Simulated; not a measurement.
# Trigonal deformation path in SiRu

These are results of DFT LDA, scalar-relativistic, plane waves, PAW, not measurements. The runs took a 420 eV cutoff, a Γ-centred 18×18×18 mesh and Gaussian smearing (0.15 eV). No spin polarisation. Energies are free energies at this smearing, counted from the undisturbed cell; pressure is positive in compression.

Zero of the scan (as given, not relaxed at this level; it stands at -6.3 GPa, and it needn't be the usual structure):

```yaml
crystal:
  lattice:
    - [2.91612, 0.00000, 0.00000]
    - [0.00000, 2.91612, 0.00000]
    - [0.00000, 0.00000, 2.91612]
  atoms:
    - { symbol: Si, position: [0.50000, 0.50000, 0.50000] }
    - { symbol: Ru, position: [0.00000, 0.00000, 0.00000] }
```

At fixed volume and fractional coordinates, lengths along (0.577, 0.577, 0.577) are scaled against those across it; ρ is that ratio over its starting value. The cell is metallic on the mesh throughout. At ρ = 2.000 the cell becomes cubic (Fm-3m), and there the slope of the energy vanishes by symmetry.

**Question.** Over the sampled range (0.500 to 2.000), is the undisturbed cell the lowest point?

**Answer.** Yes, every other sampled point lies higher.

The scan:

| ρ | ΔE (meV/atom) |
| --- | --- |
| 0.500 | 8715.1 |
| 0.600 | 3722.4 |
| 0.710 | 1276.8 |
| 0.850 | 174.2 |
| 0.930 | 24.5 |
| 1.000 | 0.0 |
| 1.080 | 23.6 |
| 1.200 | 124.2 |
| 1.410 | 371.0 |
| 1.700 | 695.5 |
| 2.000 | 831.0 |

Run times: 11 of the runs behind this (LDA single point; inputs of 2 atoms) took 2 to 7.1 s of wall time each (median 5.9 s), on one thread (processor not recorded). The program was a development build.
